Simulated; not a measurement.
Crystal: TiPd.

```
Pd Ti
1.0
     3.18000    0.00000    0.00000
     0.00000    3.18000    0.00000
     0.00000    0.00000    3.18000
Pd Ti
1 1
Cartesian
  0.0000 0.0000 0.0000
  1.5900 1.5900 1.5900
```

Base run:

- Program: an electronic-structure code
- Functional: RPBE
- Potentials or basis: built-in PAW
- Cutoff: 420 eV (not typed: the program's choice for these potentials)
- k mesh: 8 × 8 × 8
- Occupations: gaussian, width 0.01 eV
- Spin: no spin polarisation
- Hubbard terms: Pd d U = 5 eV, Ti d U = 6 eV

Its results: band gap on the k mesh none (metal or under the smearing width); pressure 14.8 GPa.

Question: The run is repeated on the same cell with these changes: occupations from gaussian, width 0.01 eV to gaussian, width 0.02 eV; hubbard terms from Pd d U = 5 eV, Ti d U = 6 eV to none; hubbard projectors from ortho-atomic (the default) to none. What comes out?

Answer: Band gap on the k mesh none (metal or under the smearing width); pressure 3.3 GPa.

Caveats: the PAW data sets come from PBE, with cores solved anew for the run's functional, which leaves a small shift of forces and pressure; U without spin polarisation on a metal has little footing (some runs); the U is typed as a test and isn't derived for this compound (some runs).

Timing: of two timed runs behind this (inputs of 2 atoms), the shorter took 0.66 s of wall time and the longer 2.2 s, on 2 threads of Intel Xeon Platinum 8488C (Sapphire Rapids). Of these: RPBE single point, 0.66 s. The hosts were shared with other jobs. The program was a development build.
